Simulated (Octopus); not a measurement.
# BeSe under changes of volume

One of the cells (16.290 Å³/atom); the others are scaled copies at fixed shape and fractional positions:

```
Se Be
1.0
     0.00000    2.53500    2.53500
     2.53500    0.00000    2.53500
     2.53500    2.53500    0.00000
Se Be
1 1
Cartesian
  3.8025 3.8025 3.8025
  0.0000 0.0000 0.0000
```

```yaml
Program: Octopus 16.4
Functional: PBE
Potentials_or_basis: pseudodojo_pbe (PseudoDojo 0.5, PBE)
Grid_spacing: 0.128 Å
k_mesh: 9 × 9 × 9
Occupations: fermi-dirac, width 0.05 eV
Spin: no spin polarisation
```

```tsv
volume (Å³/atom)	energy over the lowest point (meV/atom)	gap on the mesh (eV)
15.313	86.43	2.47
15.639	?	?
15.965	45.16	2.57
16.290	29.29	2.62
16.616	18.70	2.66
16.942	7.81	2.70
17.268	0.00	2.74
```

Q: What does the run at 15.639 Å³/atom give?

A: Energy over the lowest point 64.07 meV/atom; gap on the mesh 2.52 eV.

Worked out: A Birch-Murnaghan fit of order 3 (a polynomial in V^(-2/3)) to the other rows has no minimum within the range. It gives 63.38 meV/atom at 15.639 Å³/atom, against the run's 64.07. A straight line through the other rows of the gap, of slope 2.24 eV per unit of ln V, gives 2.52 eV, against the run's 2.52.

Energies are extrapolated to zero smearing.

Caveats: an odd mesh through Γ misses points on the zone boundary, where band edges often lie. Spin-orbit coupling on Se is left out.

Cost: 7 timed runs behind this (PBE equation of state; inputs of 2 atoms) needed 4 to 4.7 min of wall time each (median 4.3 min), on one thread of Arm Neoverse V1. Launch command: `OMP_NUM_THREADS=1 octopus > out.log`. The hosts were shared with other jobs, which can slow a run.
